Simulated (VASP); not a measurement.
Write the native input for VASP 6.6.1 that does the following.

```
Task                   : single point
Functional             : r2SCAN
Potentials or basis    : VASP PAW PBE potentials, release 64 (In_d, As)
Cutoff                 : 520 eV
k mesh                 : 7 × 7 × 4
Occupations            : fermi-dirac, width 0.05 eV
Spin                   : no spin polarisation
Further INCAR settings : ALGO = Normal; EDIFF = 1e-06
```

The structure of InAs lies in POSCAR:

```
InAs
1.0
    4.3113997005      0.0000000000      0.0000000000
   -2.1556998503      3.7337816665      0.0000000000
    0.0000000000      0.0000000000      7.0887855800
In As
2 2
Direct
    0.3333333333      0.6666666667      0.0005881400
    0.6666666667      0.3333333333      0.5005881400
    0.3333333333      0.6666666667      0.3749118600
    0.6666666667      0.3333333333      0.8749118600
```

Measurements of this composition are mostly on another form, of space group No. 216.

The input as run:

INCAR

```
PREC = Accurate ; ENCUT = 520
EDIFF = 1E-6 ; ISMEAR = -1
SIGMA = 0.05 ; LREAL = F
LASPH = T ; NELM = 100
ALGO = Normal ; ISIF = 2
LWAVE = F ; LCHARG = F
METAGGA = R2SCAN ; LMIXTAU = T
```

KPOINTS

```
Automatic mesh
0
Gamma
  7 7 4
```

Potentials or basis: VASP PAW PBE potentials, release 64 (In_d, As).

The run is started by

```sh
$ cat potpaw_PBE.64/In_d/POTCAR potpaw_PBE.64/As/POTCAR > POTCAR
$ mpirun -np 1 vasp_std > vasp.out
```

It gave:

| Property | Result |
| --- | --- |
| Pressure | -0.1 GPa |
| Largest force | 0.003 eV/Å |
| Band gap on the k mesh | 0.13 eV, direct |

Caveat: the PAW data sets were made with another functional, which shifts forces and pressure a little; spin-orbit coupling is left out, which moves the levels of the heavy elements.

Run time: 120 s on 1 thread of Intel(R) Xeon(R) 6975P-C (Granite Rapids) (shared host), peak memory 0.27 GiB.
